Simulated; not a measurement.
**MgRh: how the energy converges with the cutoff**

MgRh, P1, a = 3.113 Å, b = 3.166 Å, c = 3.066 Å, α, β, γ = 90.0°, 90.4°, 90.9°. The program: PBEsol, PAW, cutoff varied, Γ-centred 10×10×10 mesh on 2 atoms, Gaussian smearing 0.10 eV; no spin polarisation. Single points at one geometry with displaced atoms, the cutoff alone changed; ΔE is the energy at zero smearing over the run at 600 eV. The runs up to 350 eV lie under the cutoff recommended for these PAW datasets.

| cutoff (eV) | ΔE (meV/atom) |
| --- | --- |
| 200 | 5980.27 |
| 250 | 881.61 |
| 300 | 100.66 |
| 350 | 7.40 |
| 420 | ? |

**Question.** Assume ΔE falls exponentially with the cutoff, fit y = ln ΔE against x, the cutoff in eV, to the other rows, and predict the missing value.

**Answer.** y = 8.696, 6.782, 4.612, 2.001. Means x = 275.0, y = 5.5228; Σ(Δx)² = 12500, ΣΔxΔy = -556.4; the slope is their ratio. y = 17.76 − 0.04451 x, a factor of ten per 52 eV. At 420 eV this gives ΔE = 0.39 meV/atom. The run gave 1.09, a ratio of 0.36. Between neighbouring rows the decay runs from a factor of ten per 44 eV to one per 84 eV, so one exponential is only a rough guide. The fast fall gives way to a slow tail, so a fit to low cutoffs promises convergence too early.

Cost: 6 of the runs behind this (PBEsol single point; inputs of 2 atoms) took 5 to 17 s of wall time each (median 7.5 s), on 2 threads (processor not recorded). The program was a development build.
